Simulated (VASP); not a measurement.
# MgSe (Fm-3m) in VASP: a series of runs

One crystal, MgSe, is run at these levels: PBE; tasks: density of states, electric field gradients.

Program: VASP 6.6.1. These are calculated values, not measurements. Logs are shortened: lines on timing, memory, paths and dates and some standing lists are left out, and cuts for length are marked.

## (1) The structure

It takes space group Fm-3m (No. 225, cubic). Conventional cell: a = 5.451 Å, b = 5.451 Å, c = 5.451 Å, α = 90.00°, β = 90.00°, γ = 90.00°. Around Mg (site symmetry m-3m) lie 6 Se at 2.73 Å. Se (site symmetry m-3m) is surrounded by 6 Mg at 2.73 Å.

## (2) Density of states, PBE

POSCAR reads:

```
MgSe
1.0
    0.0000000000      2.7255000000      2.7255000000
    2.7255000000      0.0000000000      2.7255000000
    2.7255000000      2.7255000000      0.0000000000
Mg Se
1 1
Direct
    0.0000000000      0.0000000000      0.0000000000
    0.5000000000      0.5000000000      0.5000000000
```

INCAR.step1 reads:

```
ALGO = Normal
EDIFF = 1E-6
ENCUT = 520
GGA = PE
ISIF = 2
ISMEAR = -1
LASPH = T
LCHARG = T
LREAL = F
LWAVE = F
NBANDS = 11
NELM = 80
PREC = Accurate
SIGMA = 0.02
```

KPOINTS.step1 reads:

```
k-points
0
Gamma
  8 8 8
```

INCAR.step2 reads:

```
ALGO = Normal
EDIFF = 1E-6
ENCUT = 520
GGA = PE
ICHARG = 11
ISIF = 2
ISMEAR = -5
LASPH = T
LCHARG = F
LORBIT = 10
LREAL = F
LWAVE = F
NEDOS = 1001
NELM = 80
PREC = Accurate
SIGMA = 0.02
```

KPOINTS.step2 reads:

```
k-points
0
Gamma
  12 12 12
```

Potentials or basis: VASP PAW PBE potentials, release 64 (Mg, Se).

On the command line:

```
$ cat potpaw_PBE.64/Mg/POTCAR potpaw_PBE.64/Se/POTCAR > POTCAR
$ cp INCAR.step1 INCAR
$ cp KPOINTS.step1 KPOINTS
$ mpirun -np 1 vasp_std > vasp.out
$ cp INCAR.step2 INCAR
$ cp KPOINTS.step2 KPOINTS
$ mpirun -np 1 vasp_std > vasp.out
```

OUTCAR:

```text
EDIFF = 1E-6
   ENCUT = 520
   GGA = PE
   ICHARG = 11
   ISIF = 2
   ISMEAR = -5
   LASPH = T
   LORBIT = 10
   LREAL = F
   NELM = 80
   PREC = Accurate

 ion  position               nearest neighbor table
   1  0.000  0.000  0.000-   2 2.73   2 2.73   2 2.73   2 2.73   2 2.73   2 2.73
   2  0.500  0.500  0.500-   1 2.73   1 2.73   1 2.73   1 2.73   1 2.73   1 2.73

  LATTYP: Found a face centered cubic cell.
 ALAT       =     5.4510000000

  Lattice vectors:

 A1 = (   0.0000000000,   2.7255000000,   2.7255000000)
 A2 = (   2.7255000000,   0.0000000000,   2.7255000000)
 A3 = (   2.7255000000,   2.7255000000,   0.0000000000)

Analysis of symmetry for initial positions (statically):
=====================================================================
 Subroutine PRICEL returns:
 Original cell was already a primitive cell.

 Routine SETGRP: Setting up the symmetry group for a
 face centered cubic supercell.

 Subroutine GETGRP returns: Found 48 space group operations
 (whereof 48 operations were pure point group operations)
 out of a pool of 48 trial point group operations.

The static configuration has the point symmetry O_h .

Analysis of symmetry for dynamics (positions and initial velocities):
=====================================================================
 Subroutine PRICEL returns:
 Original cell was already a primitive cell.

 Routine SETGRP: Setting up the symmetry group for a
 face centered cubic supercell.

 Subroutine GETGRP returns: Found 48 space group operations
 (whereof 48 operations were pure point group operations)
 out of a pool of 48 trial point group operations.

The dynamic configuration has the point symmetry O_h .

 Subroutine INISYM returns: Found 48 space group operations
 (whereof 48 operations are pure point group operations),
 and found     1 'primitive' translations

----------------------------------------------------------------------------------------

                                     Primitive cell

  volume of cell :      40.4919

  direct lattice vectors                    reciprocal lattice vectors
     0.000000000  2.725500000  2.725500000    -0.183452578  0.183452578  0.183452578
     2.725500000  0.000000000  2.725500000     0.183452578 -0.183452578  0.183452578
     2.725500000  2.725500000  0.000000000     0.183452578  0.183452578 -0.183452578

  length of vectors
     3.854439064  3.854439064  3.854439064     0.317749185  0.317749185  0.317749185

  position of ions in fractional coordinates (direct lattice)
     0.000000000  0.000000000  0.000000000
     0.500000000  0.500000000  0.500000000

  ion indices of the primitive-cell ions
   primitive index   ion index
                 1           1
                 2           2

----------------------------------------------------------------------------------------

 KPOINTS: k-points

Automatic generation of k-mesh.
 Grid dimensions read from file:
 generate k-points for:   12   12   12

 Generating k-lattice:

  Cartesian coordinates                     Fractional coordinates (reciprocal lattice)
    -0.015287715  0.015287715  0.015287715     0.083333333  0.000000000  0.000000000
     0.015287715 -0.015287715  0.015287715     0.000000000  0.083333333  0.000000000
     0.015287715  0.015287715 -0.015287715     0.000000000  0.000000000  0.083333333

  Length of vectors
     0.026479099  0.026479099  0.026479099

  Shift w.r.t. Gamma in fractional coordinates (k-lattice)
     0.000000000  0.000000000  0.000000000

 TETIRR: Found    247 inequivalent tetrahedra from    10368

 Subroutine IBZKPT returns following result:
 ===========================================

 Found     72 irreducible k-points:

 Following reciprocal coordinates:
            Coordinates               Weight
  0.000000  0.000000  0.000000      1.000000
  0.083333  0.000000  0.000000      8.000000
  0.166667  0.000000  0.000000      8.000000
  0.250000  0.000000  0.000000      8.000000
  0.333333  0.000000  0.000000      8.000000
  0.416667  0.000000  0.000000      8.000000
[... 16 lines left out ...]
  0.500000  0.166667  0.000000     24.000000
 -0.416667  0.166667  0.000000     24.000000
 [... further k-points ...]
   k-points           NKPTS =     72   k-points in BZ     NKDIM =     72   number of bands    NBANDS=      8
   number of dos      NEDOS =   1001   number of ions     NIONS =      2
   total plane-waves  NPLWV =  27000
   dimension x,y,z NGX =    30 NGY =   30 NGZ =   30
   dimension x,y,z NGXF=    60 NGYF=   60 NGZF=   60
   ions per type =               1   1
   NGX,Y,Z   is equivalent  to a cutoff of  12.94, 12.94, 12.94 a.u.
   NGXF,Y,Z  is equivalent  to a cutoff of  25.88, 25.88, 25.88 a.u.
 SYSTEM =  unknown system
   PREC   = accura    normal or accurate (medium, high low for compatibility)
   ISTART =      0    job   : 0-new  1-cont  2-samecut
   ICHARG =     11    charge: 1-file 2-atom 10-const
   ISPIN  =      1    spin polarized calculation?
   LNONCOLLINEAR =      F non collinear calculations
   LSORBIT =      F    spin-orbit coupling
   LASPH  =      T    aspherical Exc in radial PAW
   ENCUT  =  520.0 eV  38.22 Ry    6.18 a.u.   7.17  7.17  7.17*2*pi/ulx,y,z
   NELM   =     80;   NELMIN=  2; NELMDL=  0     # of ELM steps
   EDIFF  = 0.1E-05   stopping-criterion for ELM
   LREAL  =      F    real-space projection
   EDIFFG = 0.1E-04   stopping-criterion for IOM
   NSW    =      0    number of steps for IOM
   IBRION =     -1    ionic relax: 0-MD 1-quasi-New 2-CG
   NFREE  =      0    steps in history (QN), initial steepest desc. (CG)
   ISIF   =      2    stress and relaxation
   ISYM   =      2    0-nonsym 1-usesym 2-fastsym
   POTIM  = 0.5000    time-step for ionic-motion
   TEBEG  =    0.0;   TEEND  =   0.0 temperature during run
   PSTRESS=    0.0 pullay stress
   NELECT =       8.0000    total number of electrons
   NUPDOWN=      -1.0000    fix difference up-down
   EMIN   =  10.00;   EMAX   =-10.00  energy-range for DOS
   EFERMI =   0.00;   METHOD = LEGACY
   ISMEAR =    -5;   SIGMA  =   0.02  broadening in eV -4-tet -1-fermi 0-gaus
   EFERMI_NEDOS =   21; number of points for ismear=-14 and -15
   IALGO  =     38    algorithm
   IMIX   =      4    mixing-type and parameters
     AMIX     =   0.40;   BMIX     =  1.00
     AMIX_MAG =   1.60;   BMIX_MAG =  1.00
  volume/ion in A,a.u.               =      20.25       136.63
  Fermi-wavevector in a.u.,A,eV,Ry     =   0.953488  1.801831 12.369596  0.909140
  Thomas-Fermi vector in A             =   2.082148
   LORBIT       =     10    0 simple, 1 ext, 2 COOP (PROOUT), +10 PAW based schemes
   GGA     = PE    functional components
   LHFCALC =     F    Hartree Fock is set to
   AEXX    =    0.0000 exact exchange contribution
   IVDW    =     0    specifies the selected vdW correction
   LEPSILON=     F    determine dielectric tensor
   LRPA    =     F    only Hartree local field effects (RPA)
 non-spin polarized calculation
 Fermi weights with tetrahedron method with Bloechl corrections
  energy-cutoff  :      520.00
  volume of cell :       40.49
 maximum number of plane-waves:      1113
 NGX is ok and might be reduce to    30

 number of electron       8.0000001 magnetization

 Free energy of the ion-electron system (eV)
  ---------------------------------------------------
  ext. energy  EPLUGINS =         0.00000000
  ---------------------------------------------------
  free energy    TOTEN  =        -7.48396562 eV

  energy without entropy =       -7.48396562  energy(sigma->0) =       -7.48396562

 E-fermi :   3.2378     XC(G=0):  -9.4896

 val. band max:        3.2284515283   @ k =   0.0000   0.0000   0.0000
 cond. band min:       5.0304780311   @ k =   0.5000   0.5000   0.0000
 fundamental gap:      1.8020265028
 Fermi energy:         3.2377909299

 k-point     1 :       0.0000    0.0000    0.0000
  band No.  band energies     occupation
      1      -9.7158      2.00000
      2       3.2285      2.00000
      3       3.2285      2.00000
      4       3.2285      2.00000
      5       5.8257      0.00000
      6      10.6400      0.00000
      7      10.6400      0.00000
      8      10.6400      0.00000

 k-point     2 :       0.0833    0.0000    0.0000
  band No.  band energies     occupation
      1      -9.6559      2.00000
      2       2.5834      2.00000
      3       3.1814      2.00000
      4       3.1814      2.00000
      5       6.3729      0.00000
      6      10.4325      0.00000
      7      10.7726      0.00000
      8      10.7726      0.00000

 k-point     3 :       0.1667    0.0000    0.0000
  band No.  band energies     occupation
      1      -9.4841      2.00000
      2       1.3990      2.00000
      3       3.0600      2.00000
      4       3.0600      2.00000
      5       7.1237      0.00000
      6      10.3648      0.00000
      7      10.8181      0.00000
      8      10.8181      0.00000

 k-point     4 :       0.2500    0.0000    0.0000
  band No.  band energies     occupation
      1      -9.2266      2.00000
      2       0.2125      2.00000
      3       2.9088      2.00000
      4       2.9088      2.00000
      5       7.3525      0.00000
      6      10.2993      0.00000
      7      10.2993      0.00000
      8      10.9992      0.00000

 k-point     5 :       0.3333    0.0000    0.0000
  band No.  band energies     occupation
      1      -8.9346      2.00000
      2      -0.7908      2.00000
      3       2.7714      2.00000
      4       2.7714      2.00000
      5       7.2422      0.00000
      6       9.7764      0.00000
      7       9.7764      0.00000
      8      11.8176      0.00000

 k-point     6 :       0.4167    0.0000    0.0000
  band No.  band energies     occupation
      1      -8.6912      2.00000
      2      -1.4763      2.00000
      3       2.6781      2.00000
      4       2.6781      2.00000
      5       7.1073      0.00000
      6       9.4409      0.00000
      7       9.4410      0.00000
      8      11.9114      0.00000

 k-point     7 :       0.5000    0.0000    0.0000
  band No.  band energies     occupation
      1      -8.5940      2.00000
      2      -1.7232      2.00000
      3       2.6454      2.00000
      4       2.6454      2.00000
      5       7.0553      0.00000
      6       9.3269      0.00000
      7       9.3269      0.00000
      8      11.8565      0.00000
[... 133 lines left out ...]
 k-point    20 :       0.2500    0.1667    0.0000
  band No.  band energies     occupation
      1      -9.2187      2.00000
      2       0.7455      2.00000
      3       2.4394      2.00000
      4       2.4491      2.00000
      5       7.8618      0.00000
      6       8.9707      0.00000
      7       9.8896      0.00000
      8      11.9093      0.00000

 k-point    21 :       0.3333    0.1667    0.0000
  band No.  band energies     occupation
      1      -8.9647      2.00000
      2      -0.1266      2.00000
      3       2.1723      2.00000
      4       2.2897      2.00000
      5       7.6825      0.00000
      6       9.1769      0.00000
      7       9.9940      0.00000
      8      11.3971      0.00000

 k-point    22 :       0.4167    0.1667    0.0000
  band No.  band energies     occupation
      1      -8.7057      2.00000
      2      -0.8692      2.00000
      3       1.8472      2.00000
      4       2.2311      2.00000
      5       7.5106      0.00000
      6       9.1502      0.00000
      7      10.8135      0.00000
      8      10.8764      0.00000

 k-point    23 :       0.5000    0.1667    0.0000
  band No.  band energies     occupation
      1      -8.5244      2.00000
      2      -1.3244      2.00000
      3       1.5636      2.00000
      4       2.2722      2.00000
      5       7.5077      0.00000
      6       9.0462      0.00000
      7      10.3558      0.00000
      8      12.1413      0.00000

 k-point    24 :      -0.4167    0.1667    0.0000
  band No.  band energies     occupation
      1      -8.4970      2.00000
      2      -1.3864      2.00000
      3       1.3852      2.00000
      4       2.4060      2.00000
      5       7.7004      0.00000
      6       9.0125      0.00000
      7      10.0730      0.00000
      8      12.8629      0.00000

 [... further k-points ...]

------------------------ aborting loop because EDIFF is reached ----------------------------------------

  FORCE on cell =-STRESS in cart. coord.  units (eV):
  Direction    XX          YY          ZZ          XY          YZ          ZX
  --------------------------------------------------------------------------------------
  -------------------------------------------------------------------------------------
  Total        0.4766971      0.4766971      0.4766971      0.0000000     -0.0000000      0.0000000
  in kB       18.8618620     18.8618620     18.8618620      0.0000000     -0.0000000      0.0000000
  external PRESSURE =      18.8618620 kB  Pullay stress =       0.0000000 kB

 VOLUME and BASIS-vectors are now :
 -----------------------------------------------------------------------------
  energy-cutoff  :      520.00
  volume of cell :       40.49
      direct lattice vectors                 reciprocal lattice vectors
     0.000000000  2.725500000  2.725500000    -0.183452578  0.183452578  0.183452578
     2.725500000  0.000000000  2.725500000     0.183452578 -0.183452578  0.183452578
     2.725500000  2.725500000  0.000000000     0.183452578  0.183452578 -0.183452578

 POSITION                                       TOTAL-FORCE (eV/Angst)
 -----------------------------------------------------------------------------------
      0.00000      0.00000      0.00000         0.000000     -0.000000      0.000000
      2.72550      2.72550      2.72550        -0.000000      0.000000     -0.000000
 -----------------------------------------------------------------------------------
    total drift:                               -0.000000     -0.000000      0.000000

  FREE ENERGIE OF THE ION-ELECTRON SYSTEM (eV)
  ---------------------------------------------------
  free  energy   TOTEN  =        -7.4839656157 eV

  energy  without entropy=       -7.4839656157  energy(sigma->0) =       -7.48396562

 total charge

# of ion       s       p       d       tot
------------------------------------------
    1        0.142   0.122   0.034   0.298
    2        1.434   2.506   0.012   3.953
--------------------------------------------------
tot          1.576   2.628   0.046   4.251
```

Wall time 17 s (1 thread of Intel Xeon 6975P-C (Granite Rapids), shared host); peak memory 0.17 GiB.

What came out:

| Quantity | Value |
| --- | --- |
| Valence electrons inside the program's atomic spheres | Mg 0.30; Se 3.95 |

States per cell in windows of 1 eV (zero at the valence-band top; states under -8 eV left out):
```tsv
from (eV)	total	Se2_p	Mg1_p	Mg1_s	Se2_d	Se2_s	Mg1_d
-8.0	0.00	0.00	0.00	0.00	0.00	0.00	0.00
-7.0	0.00	0.00	0.00	0.00	0.00	0.00	0.00
-6.0	0.00	0.00	0.00	0.00	0.00	0.00	0.00
-5.0	0.79	0.25	0.01	0.05	0.00	0.01	0.00
-4.0	1.13	0.37	0.02	0.05	0.00	0.03	0.00
-3.0	1.03	0.40	0.03	0.02	0.00	0.01	0.00
-2.0	1.76	0.80	0.04	0.02	0.00	0.01	0.01
-1.0	1.29	0.69	0.02	0.00	0.00	0.00	0.01
0.0	0.00	0.00	0.00	0.00	0.00	0.00	0.00
1.0	0.00	0.00	0.00	0.00	0.00	0.00	0.00
2.0	0.17	0.01	0.00	0.04	0.01	0.01	0.00
3.0	0.50	0.04	0.02	0.09	0.03	0.02	0.00
4.0	1.39	0.11	0.06	0.14	0.08	0.08	0.02
5.0	1.05	0.08	0.06	0.04	0.09	0.02	0.02
6.0	1.44	0.12	0.12	0.03	0.13	0.03	0.03
7.0	1.38	0.14	0.12	0.02	0.13	0.02	0.03
```

[end of part 1 of 2]
